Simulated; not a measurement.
BiRh:

```
CELL_PARAMETERS angstrom
4.09400 0.00000 0.00000
-2.04700 3.54551 0.00000
0.00000 0.00000 5.66300
ATOMIC_POSITIONS crystal
Bi 0.66667 0.33333 0.75000
Bi 0.33333 0.66667 0.25000
Rh 0.00000 0.00000 0.50000
Rh 0.00000 0.00000 0.00000
```

Base run:

- Program: an electronic-structure code
- Functional: PBEsol
- Potentials or basis: all-electron LAPW, scalar-relativistic
- Cutoff: 250 eV
- Density cutoff: 1002 eV
- Basis error allowed: 0.002 eV/atom
- k mesh: 8 × 8 × 5
- Occupations: fermi-dirac, width 0.05 eV
- Spin: no spin polarisation

Its results: pressure 0.4 GPa.

**Question.** The run is repeated on the same cell with these changes: functional from PBEsol to LDA. What comes out?

**Answer.** Pressure -2.7 GPa.

LDA binds more tightly than PBEsol, so the same cell stands under less pressure.

Not every run made on this cell is shown here.

Wall times with 4 atoms in the input: PBEsol band structure, 61 s; LDA band structure, 62 s. They ran on 2 threads of Intel Xeon at 2.5 GHz (Skylake/Cascade Lake). Each time covers all that its run computed. The hosts were shared, and the program was a development build.
